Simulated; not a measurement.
# Al$_{4}$CrGa$_{3}$N$_{8}$: course of a relaxation

Computed with DFT PBE, scalar-relativistic, plane waves, PAW. (420 eV cutoff, 3×3×3 k-mesh, Gaussian smearing of 0.01 eV, collinear spin)

What was changed: Cr on a Ga site (Wyckoff letter a), charge +0, atoms relaxed at the host's cell.

In a supercell of 16 atoms the defect feels its periodic images.

Command:

```bash
dft run input.yaml --threads 4 --pin off --max-ram 10240MiB --backend cpu --events-out ev --progress --plain --runs-dir out
```

Input:

```yaml
crystal:
  lattice:
    - [3.1682734786, 3.1682734786, -4.4631407452]
    - [-3.1682734786, 3.1682734786, 4.4631407452]
    - [3.1682734786, -3.1682734786, 4.4631407452]
  atoms:
    - { symbol: Al, position: [0.5, 0.5, 0.5] }
    - { symbol: Al, position: [0.5, 0.0, 0.0] }
    - { symbol: Al, position: [0.0, 0.0, 0.5] }
    - { symbol: Al, position: [0.0, 0.5, 0.0] }
    - { symbol: Cr, position: [0.5, 0.5, 0.0], spin: 3.0 }
    - { symbol: Ga, position: [0.5, 0.0, 0.5] }
    - { symbol: Ga, position: [0.0, 0.0, 0.0] }
    - { symbol: Ga, position: [0.0, 0.5, 0.5] }
    - { symbol: "N", position: [0.25, 0.3691374583, 0.6191374583] }
    - { symbol: "N", position: [0.25, 0.8691374583, 0.1191374583] }
    - { symbol: "N", position: [0.75, 0.8691374583, 0.6191374583] }
    - { symbol: "N", position: [0.75, 0.3691374583, 0.1191374583] }
    - { symbol: "N", position: [0.75, 0.3808625417, 0.6308625417] }
    - { symbol: "N", position: [0.75, 0.8808625417, 0.1308625417] }
    - { symbol: "N", position: [0.25, 0.8808625417, 0.6308625417] }
    - { symbol: "N", position: [0.25, 0.3808625417, 0.1308625417] }
  host:
    lattice:
      - [3.1682734786, 0.0, 0.0]
      - [0.0, 3.1682734786, 0.0]
      - [0.0, 0.0, 4.4631407452]
    atoms:
      - { symbol: Al, position: [0.5, 0.5, 0.5] }
      - { symbol: Ga, position: [0.0, 0.0, 0.0] }
      - { symbol: "N", position: [0.5, 0.0, 0.7382749166] }
      - { symbol: "N", position: [0.0, 0.5, 0.2617250834] }
basis:
  ecutwfc: 420
  xc_grid: 2
kpoints:
  mp_grid: { grid: [3, 3, 3], shift: [0.0, 0.0, 0.0] }
hamiltonian:
  xc: pbe
scf:
  occupations: { method: gaussian, width: 0.01 }
output:
  forces: true
  stress: false
  eigenvalues: true
  populations: true
  charged_corrections:
    defect_position: [0.5, 0.5, 0.0]
    epsilon: [[9.6244, 0.0, 0.0], [0.0, 9.6244, 0.0], [0.0, 0.0, 9.6691]]
  write_density: true
  write_potential: true
  elf: true
  volumetric_format: npy
magnetization:
  spin_polarized: true
relax:
  adjacent_minimum: "off"
  f_tol: 0.025
  max_steps: 45
```

F is the free energy.

Steps:

```json
{"step": "1", "F − F(1) (eV)": "0.0000", "largest force component (eV/Å)": "0.194"}
{"step": "2", "F − F(1) (eV)": "-0.0075", "largest force component (eV/Å)": "0.116"}
{"step": "3", "F − F(1) (eV)": "-0.0108", "largest force component (eV/Å)": "0.019"}
{"step": "4", "F − F(1) (eV)": "-0.0108", "largest force component (eV/Å)": "0.019"}
```

Relaxed structure:

```
CELL_PARAMETERS angstrom
3.16827 3.16827 -4.46314
-3.16827 3.16827 4.46314
3.16827 -3.16827 4.46314
ATOMIC_POSITIONS crystal
Al 0.50345 0.50172 0.50172
Al 0.49655 0.99828 0.99828
Al 0.00000 0.99828 0.50172
Al 0.00000 0.50172 0.99828
Cr 0.50000 0.50000 0.00000
Ga 0.50000 0.00000 0.50000
Ga 0.00000 0.00174 0.00174
Ga 0.00000 0.49826 0.49826
N 0.25295 0.36750 0.62046
N 0.24897 0.87045 0.11942
N 0.75103 0.87045 0.62149
N 0.74705 0.36750 0.11455
N 0.75103 0.38058 0.62955
N 0.74705 0.87954 0.13250
N 0.24897 0.87851 0.62955
N 0.25295 0.38545 0.13250
```

The structure is tetragonal, space group I-4m2 (No. 119). The conventional cell has a = 6.337 Å, b = 6.337 Å, c = 8.926 Å, α = 90.00°, β = 90.00°, γ = 90.00°. Al (site symmetry 2) has 4 N at 1.91 Å as nearest neighbours. Around Cr (site symmetry -4m2) lie 4 N at 1.96 Å. Ga (site symmetry -4m2) has 4 N at 1.97 Å as nearest neighbours. Around Ga (site symmetry 2mm) lie 4 N at 1.97 to 1.98 Å. N (site symmetry m) is surrounded by 2 Al at 1.91 Å and 1 Cr at 1.96 Å and 1 Ga at 1.98 Å. N (site symmetry m) has 2 Al at 1.91 Å and 2 Ga at 1.97 Å as nearest neighbours.

The run converged. Time: 25 s on 4 threads of Arm Neoverse V1, on a shared host, peak memory 0.68 GiB.